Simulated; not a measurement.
# TaSe2 (R3m): further runs

The runs below take TaSe2 through band structure, with PBEsol, RPBE.

Everything below comes from runs of the program. Logs are shortened: lines on timing, memory, paths and dates and some standing lists are left out, and cuts for length are marked.

### Step 1. Starting point

The structure is trigonal, space group R3m (No. 160). The conventional cell has a = 3.472 Å, b = 3.472 Å, c = 20.218 Å, α = 90.00°, β = 90.00°, γ = 120.00°. Ta (site symmetry 3m) is surrounded by 6 Se at 2.60 to 2.61 Å. Se (site symmetry 3m) is surrounded by 3 Ta at 2.61 Å. Se (site symmetry 3m) is surrounded by 3 Ta at 2.60 Å.

Measurements of this composition are mostly on another form, of space group No. 194.

### Step 2. Band structure, PBEsol, spin-orbit coupling, no magnetisation

input.yaml

```yaml
crystal:
  lattice:
    - [1.7359040624, 1.0022246777, 6.73926787]
    - [-1.7359040624, 1.0022246777, 6.73926787]
    - [0.0, -2.0044493554, 6.73926787]
  atoms:
    - { symbol: Ta, position: [0.99993793, 0.99993793, 0.99993793] }
    - { symbol: Se, position: [0.58417106, 0.58417106, 0.58417106] }
    - { symbol: Se, position: [0.74889101, 0.74889101, 0.74889101] }
hamiltonian:
  xc: pbesol
  pseudopotentials: { kind: paw_fr }
magnetization:
  noncollinear: true
  spin_orbit: true
kpoints:
  mp_grid: { grid: [7, 7, 7] }
  band_path:
    path:
      - [[0.0, 0.0, 0.0], [0.5, 0.0, 0.0], [0.5, 0.1814106044, -0.1814106044]]
      - [[0.8185893956, 0.5, 0.1814106044], [0.5, 0.5, 0.5], [0.0, 0.0, 0.0], [0.3407053022, 0.0, -0.3407053022]]
      - [[0.6592946978, 0.3407053022, 0.0], [0.5, 0.5, 0.0], [0.6592946978, 0.6592946978, 0.1814106044], [0.5, 0.5, 0.5]]
      - [[0.5, 0.0, 0.0], [0.8185893956, 0.3407053022, 0.3407053022]]
    npoints: 14
scf:
  occupations: { method: fermi_dirac, width: 0.05 }
  n_extra_bands: 7
output:
  forces: true
  stress: true
  eigenvalues: true
  fatbands: true
```

Potentials or basis: built-in PAW.

Run with:

```bash
> dft run input.yaml --threads 2 --pin off --max-ram 5632MiB --backend cpu --events-out ev --progress --plain --runs-dir out
```

Standard output:

```text
Warning: RAYON_NUM_THREADS=2 ignored (pool sized by the plan → 2); use --threads N
basis.fft_grid_basis auto: the FFT boxes are laid along the combinations [[1, 0, -1], [0, 1, -1], [0, 0, 1]] of the cell's own vectors, 3.472, 3.472 and 7.031 Å long. The dense box has 24×24×48 points. Along the cell's own vectors, as sized, it would have 48×48×48, 4.00 times as many. Of the 6 symmetry operations that the crystal satisfies within crystal.symmetry.tolerance (time reversal apart; of a slab, those that keep its plane) the dense box along the cell's own vectors carries 6, and the one as laid loses 4 of those. basis.fft_grid_basis: typed keeps the cell's own vectors: state it where this run's energies or levels are differenced outside the engine with another run's, or held beside a run that keeps those vectors.
scf.n_extra_bands = 7 over 45 filled bands (N_el = 45.0): the run solves 52 bands
Engine: dft, aarch64-unknown-linux-gnu
Pseudopotentials: kind: paw_fr
Pseudopotential: Ta, paw_fr, valence charge 13, recommended cutoff 420 eV (normal), Ta.paw#standard-fr
Pseudopotential: Se, paw_fr, valence charge 16, recommended cutoff 420 eV (normal), Se.paw#standard-fr
Functional definition: PBEsol
  exchange = pbesol_x
  correlation = pbesol_c
non-collinear run that drives no moment, with spin-orbit: no starting moment large enough to seed its density (crystal.atoms[].spin), no starting occupations that ask for one, no magnetisation constraint and no magnetic field, so the semilocal B_xc is pinned to zero
Crystal: 3 atoms, lattice volume = 70.348 Å³
Basis set: ecut = 420 eV, 1373 PW (Γ), FFT grids on a1−a3, a2−a3, a3, exchange–correlation on 48×48×96 points (8 copies of the dense FFT grid, shifted against one another)
Bands: 52, of which v1, the nominal top of the filled ones, is band 45 counted from 1 (44 counted from 0)
Symmetry: 6 space group operations + 6 with time reversal
Magnetic group: BNS 160.66 (UNI 1296), of the structure as read, at distance tolerance 4.1e-5 Å
k-points: 44 of 343 (time reversal used)
Projection manifold: j_resolved (fully-relativistic pseudo-atomic orbitals)
Non-local potential: Ta, projectors of the file, l = 0: 3, l = 1: 4, l = 2: 4, l = 3: 2
Non-local potential: Se, projectors of the file, l = 0: 2, l = 1: 4, l = 2: 6, l = 3: 2
PAW form: soft (Blöchl's): semilocal exchange-correlation on the pseudo side does not see the compensation charge
PAW frozen core: Ta, regenerated for the run's functional, and the local potential with it (the file was generated under x = pbe(κ = 0.804, μ = 0.2195149727645171), c = pbe(β = 0.06672455060314922))
PAW frozen core: Se, regenerated for the run's functional, and the local potential with it (the file was generated under x = pbe(κ = 0.804, μ = 0.2195149727645171), c = pbe(β = 0.06672455060314922))
PAW one-centre angular grid: Ta, 590 points (default); XC on 64 Gauss nodes
PAW one-centre angular grid: Se, 590 points (default); XC on 96 Gauss nodes
Initial density: superposition of atomic densities (chi_scale 0.1, normalization cell, long waves kept (reshape's long-wave potential 0.17 eV rms))
Initial wavefunctions: pseudopotential atomic-orbital guess
Functional: x = pbesol(κ = 0.804, μ = 0.12345679012345678), c = pbesol(β = 0.046)
SCF iter   1: F=—  HF=-20684.194754 eV  |F-HF|=—  |Δ(HF+E_count)|=         —  Δρ=1.03e-1  dr2=3.41e1  dr2_m=0.00e0 (ungated)  ethr=3.10e-3  |M|=0.00e0 ∫|m|=0.00e0 μB  |m|>n=0.0e0 m-floor=0.0e0 τ_xc=0.0e0  β_m=0.30  ⟨swp⟩=6.1  Hψ=9736  notcnv=0  defer=2
preconditioner: auto → Kerker (q_TF=auto, 2.533 Å⁻¹)  [metal: Δε(μ)=0.023 eV  Ē_g=7.096 eV  σ=0.050 eV  W_gap=0.11  n_scr=22 (ndim 8)  ℏωp=18.3 eV  f_vac=0.061  D(μ)=3.14/eV (n_scr^D=30)]
spin=Noncollinear: Kerker preconditioning applied to the charge; magnetization (m_x, m_y, m_z) channels mix plain (no charge-response kernel on spin).
SCF iter   2: F=—  HF=-20681.440862 eV  |F-HF|=—  |Δ(HF+E_count)|=    2.75e0  Δρ=4.94e-2  dr2=9.76e0  dr2_m=0.00e0 (ungated)  ethr=3.10e-3  |M|=0.00e0 ∫|m|=0.00e0 μB  |m|>n=0.0e0 m-floor=0.0e0 τ_xc=0.0e0  β_m=0.42  ⟨swp⟩=3.0  Hψ=3662  notcnv=0  defer=74
SCF iter   3: F=—  HF=-20680.298246 eV  |F-HF|=—  |Δ(HF+E_count)|=    1.14e0  Δρ=2.25e-2  dr2=1.94e0  dr2_m=0.00e0 (ungated)  ethr=3.10e-3  |M|=0.00e0 ∫|m|=0.00e0 μB  |m|>n=0.0e0 m-floor=0.0e0 τ_xc=0.0e0  β_m=0.59  ⟨swp⟩=3.6  Hψ=3227  notcnv=0  defer=78
SCF iter   4: F=—  HF=-20679.893256 eV  |F-HF|=—  |Δ(HF+E_count)|=   4.05e-1  Δρ=9.62e-3  dr2=2.02e-1  dr2_m=0.00e0 (ungated)  ethr=3.10e-3  |M|=0.00e0 ∫|m|=0.00e0 μB  |m|>n=0.0e0 m-floor=0.0e0 τ_xc=0.0e0  β_m=0.77  ⟨swp⟩=2.2  Hψ=3356  notcnv=0  defer=80
SCF iter   5: F=—  HF=-20679.845738 eV  |F-HF|=—  |Δ(HF+E_count)|=   4.75e-2  Δρ=4.15e-3  dr2=3.82e-2  dr2_m=0.00e0 (ungated)  ethr=4.49e-4  |M|=0.00e0 ∫|m|=0.00e0 μB  |m|>n=0.0e0 m-floor=0.0e0 τ_xc=0.0e0  β_m=0.88  ⟨swp⟩=2.2  Hψ=3026  notcnv=0  defer=80
SCF iter   6: F=—  HF=-20679.844221 eV  |F-HF|=—  |Δ(HF+E_count)|=   1.52e-3  Δρ=2.20e-3  dr2=9.94e-3  dr2_m=0.00e0 (ungated)  ethr=8.49e-5  |M|=0.00e0 ∫|m|=0.00e0 μB  |m|>n=0.0e0 m-floor=0.0e0 τ_xc=0.0e0  β_m=0.94  ⟨swp⟩=2.6  Hψ=3766  notcnv=0  defer=80
SCF iter   7: F=—  HF=-20679.844388 eV  |F-HF|=—  |Δ(HF+E_count)|=   1.67e-4  Δρ=6.86e-4  dr2=6.15e-4  dr2_m=0.00e0 (ungated)  ethr=2.21e-5  |M|=0.00e0 ∫|m|=0.00e0 μB  |m|>n=0.0e0 m-floor=0.0e0 τ_xc=0.0e0  β_m=0.95  ⟨swp⟩=2.0  Hψ=2844  notcnv=0  defer=80
SCF iter   8: F=—  HF=-20679.844573 eV  |F-HF|=—  |Δ(HF+E_count)|=   1.85e-4  Δρ=2.16e-4  dr2=4.50e-5  dr2_m=0.00e0 (ungated)  ethr=1.37e-6  |M|=0.00e0 ∫|m|=0.00e0 μB  |m|>n=0.0e0 m-floor=0.0e0 τ_xc=0.0e0  β_m=0.96  ⟨swp⟩=2.0  Hψ=4106  notcnv=0  defer=80
SCF iter   9: F=—  HF=-20679.844613 eV  |F-HF|=—  |Δ(HF+E_count)|=   3.97e-5  Δρ=9.07e-5  dr2=8.47e-6  dr2_m=0.00e0 (ungated)  ethr=9.99e-8  |M|=0.00e0 ∫|m|=0.00e0 μB  |m|>n=0.0e0 m-floor=0.0e0 τ_xc=0.0e0  β_m=0.83  ⟨swp⟩=2.0  Hψ=4198  notcnv=0  defer=80
SCF iter  10: F=—  HF=-20679.844613 eV  |F-HF|=—  |Δ(HF+E_count)|=   1.42e-7  Δρ=4.56e-5  dr2=1.42e-6  dr2_m=0.00e0 (ungated)  ethr=1.88e-8  |M|=0.00e0 ∫|m|=0.00e0 μB  |m|>n=0.0e0 m-floor=0.0e0 τ_xc=0.0e0  β_m=0.92  ⟨swp⟩=2.0  Hψ=4106  notcnv=0  defer=80
SCF iter  11: F=—  HF=-20679.844615 eV  |F-HF|=—  |Δ(HF+E_count)|=   1.78e-6  Δρ=1.10e-5  dr2=1.12e-7  dr2_m=0.00e0 (ungated)  ethr=3.16e-9  |M|=0.00e0 ∫|m|=0.00e0 μB  |m|>n=0.0e0 m-floor=0.0e0 τ_xc=0.0e0  β_m=0.96  ⟨swp⟩=2.0  Hψ=4106  notcnv=0  defer=80
SCF iter  12: F=-20679.844615 eV  HF=-20679.844615 eV  |F-HF|=8.25e-9  |Δ(HF+E_count)|=   1.44e-7  Δρ=3.34e-6  dr2=1.21e-8  dr2_m=0.00e0 (ungated)  ethr=2.22e-10  |M|=0.00e0 ∫|m|=0.00e0 μB  |m|>n=0.0e0 m-floor=0.0e0 τ_xc=0.0e0  ⟨swp⟩=11.0  Hψ=9364  notcnv=0
SCF 1 converged in 12 iterations: F = -20679.844615 eV  dr2 = 1.21e-8
NSCF: frozen V_eff on 130 k-points
SCF converged after 12 iterations
Magnetization: |M| = 0.0000 μB,  M = (+0.0000, +0.0000, +0.0000) μB
Absolute magnetization: 0.0000 μB (∫|m|)
  site 0: m = (+0.0000, +0.0000, +0.0000) μB, |m| = 0.0000 μB  (R = 1.07 Å)
  site 1: m = (+0.0000, +0.0000, +0.0000) μB, |m| = 0.0000 μB  (R = 1.08 Å)
  site 2: m = (+0.0000, +0.0000, +0.0000) μB, |m| = 0.0000 μB  (R = 1.07 Å)
Free energy (F): -20679.844615 eV
Harris-Foulkes:  -20679.844615 eV  (|F-HF|=8.25e-9)
Internal energy: -20679.825286 eV  (E = F + TS)
E sigma→0 (E₀):  -20679.834950 eV
Entropy (-TS):   -0.019329 eV (-6.443 meV/atom)
Fermi energy:    9.978610 eV
--- Per-component energies (eV) ---
  E_band       = -927.043256
  E_kinetic    = 602.478474
  E_local      = -6053.272221  (includes V_loc(G=0)·N_el)
  E_nonlocal   = -1171.263170
  E_hartree    = 2887.150369
  E_xc         = -423.275124
  E_vxc        = -399.701644  (∫ρ·V_xc dr)
  E_paw        = -12027.921032  (= ΣΔE_a)
  E_vpaw       = 320.415949  (= ΣTr[D̂ρ^β])
  E_aug_tail   = -0.001021  (compensation charges beyond the density's cutoff)
  E_ewald      = -4495.964298
  E_core_change = 2.242737  (= ΣΔE_core)
  E_smearing   = -0.019329  (= −TS)
  E_closure    = -0.000000  (closes the sum)
  Σ components = -20679.844615   (vs F -20679.844615, Δ=0.00e0)
--- Forces (eV/Å), atoms counted from 1 ---
  atom   1  Ta    -0.00000000     0.00000000    -0.01016313
  atom   2  Se     0.00000000    -0.00000000     0.13683596
  atom   3  Se    -0.00000000     0.00000000    -0.12661951
  max |Σ_I F_I| component: 5.33e-5 eV/Å
--- Stress (GPa, compression-positive) ---
       -3.766709       0.000000       0.000000
        0.000000      -3.766709      -0.000000
        0.000000       0.000000      -1.819281
  P = ⅓ Tr σ = -3.1176 GPa (-31.176 kbar)
--- Band table (eV; the first three rows and the last of 44) ---
  k-point 0: bands = ["-57.9311", "-57.9311", "-37.7547", "-37.7547", "-37.7508", "-37.7508", "-37.7345", "-37.7345", "-37.7311", "-37.7311", "-36.8650", "-36.8650", "-36.8610", "-36.8610", "-36.8487", "-36.8487", "-36.8450", "-36.8450", "-36.8382", "-36.8382", "-36.8347", "-36.8347", "-30.8316", "-30.8316", "-22.1126", "-22.1126", "-22.0421", "-22.0421", "-4.1360", "-4.1360", "-2.7354", "-2.7354", "4.1247", "4.1247", "7.9451", "7.9451", "7.9927", "7.9927", "8.8604", "8.8604", "9.1889", "9.1889", "9.4837", "9.4837", "10.3929", "10.3929", "12.9510", "12.9510", "13.1555", "13.1555", "13.3264", "13.3264"]
  k-point 1: bands = ["-57.9296", "-57.9296", "-37.7545", "-37.7545", "-37.7507", "-37.7507", "-37.7346", "-37.7345", "-37.7312", "-37.7310", "-36.8648", "-36.8647", "-36.8609", "-36.8607", "-36.8487", "-36.8487", "-36.8451", "-36.8451", "-36.8382", "-36.8380", "-36.8347", "-36.8345", "-30.8381", "-30.8381", "-22.1181", "-22.1180", "-22.0697", "-22.0696", "-3.8889", "-3.8883", "-2.6448", "-2.6444", "4.4658", "4.4669", "7.1334", "7.1348", "8.0795", "8.0797", "8.2042", "8.2126", "8.6265", "8.6276", "9.5073", "9.5126", "10.3120", "10.3210", "12.5146", "12.5365", "13.0283", "13.0285", "13.1471", "13.1592"]
  k-point 2: bands = ["-57.9265", "-57.9265", "-37.7542", "-37.7542", "-37.7504", "-37.7504", "-37.7345", "-37.7344", "-37.7311", "-37.7310", "-36.8643", "-36.8641", "-36.8604", "-36.8602", "-36.8489", "-36.8489", "-36.8452", "-36.8452", "-36.8380", "-36.8378", "-36.8345", "-36.8342", "-30.8528", "-30.8527", "-22.1668", "-22.1666", "-22.0938", "-22.0938", "-3.2662", "-3.2638", "-2.4204", "-2.4176", "5.1495", "5.1596", "5.8124", "5.8165", "6.7937", "6.8126", "7.8943", "7.8963", "8.6023", "8.6036", "9.0692", "9.0769", "9.7110", "9.7159", "12.4391", "12.4684", "12.8935", "12.8939", "13.7472", "13.7509"]
  k-point 43: bands = ["-57.9296", "-57.9296", "-37.7545", "-37.7545", "-37.7507", "-37.7507", "-37.7346", "-37.7344", "-37.7312", "-37.7311", "-36.8648", "-36.8647", "-36.8609", "-36.8607", "-36.8487", "-36.8487", "-36.8451", "-36.8451", "-36.8382", "-36.8380", "-36.8347", "-36.8345", "-30.8381", "-30.8381", "-22.1181", "-22.1180", "-22.0697", "-22.0696", "-3.7525", "-3.7518", "-2.8606", "-2.8603", "5.2200", "5.2208", "7.0858", "7.0914", "7.2911", "7.2939", "8.1676", "8.1730", "8.5904", "8.5964", "8.8820", "8.8838", "10.6272", "10.6275", "12.7793", "12.8030", "12.9936", "13.0199", "13.2024", "13.2188"]
```

Wall time 81 s (2 threads of Arm Neoverse V1, shared host); peak memory 0.75 GiB.

What came out:

```yaml
Free_energy: -20679.8446 eV
Pressure: -3.1 GPa
Largest_force: 0.137 eV/Å
Band_gap_on_the_k_mesh: none (metal or under the smearing width)
```

Forces on the atoms (eV/Å):
```
Ta   0.000  0.000 -0.010
Se   0.000  0.000  0.137
Se   0.000  0.000 -0.127
```

Levels at the corners of the path, in eV from the Fermi level:
```
point  band 42  band 43  band 44  band 45  band 46  band 47  band 48  band 49
    Γ    -0.79    -0.49    -0.49     0.41     0.41     2.97     2.97     3.18
    L    -1.40    -0.87    -0.87    -0.38    -0.38     2.99     2.99     3.38
   B1    -2.68    -1.72    -1.69     0.44     0.82     2.06     2.09     3.49
    B    -2.68    -1.72    -1.69     0.44     0.82     2.06     2.09     3.49
    Z    -1.08    -0.76    -0.76     1.18     1.18     3.05     3.05     3.16
    Γ    -0.79    -0.49    -0.49     0.41     0.41     2.97     2.97     3.18
    X    -2.64    -1.74    -1.70     0.46     0.85     2.03     2.05     3.49
    Q    -2.64    -1.74    -1.70     0.46     0.85     2.03     2.05     3.49
    F    -1.82    -1.05    -1.05    -0.32    -0.32     2.96     2.96     3.42
   P1    -1.71    -1.02    -1.00    -0.33    -0.32     2.97     2.97     3.42
    Z    -1.08    -0.76    -0.76     1.18     1.18     3.05     3.05     3.16
    L    -1.40    -0.87    -0.87    -0.38    -0.38     2.99     2.99     3.38
    P    -1.71    -1.02    -1.00    -0.33    -0.32     2.97     2.97     3.42
```

Caveat: the PAW data sets come from PBE, with cores solved anew for the run's functional, which leaves a small shift of forces and pressure.

(Part 1 of 2 ends here.)
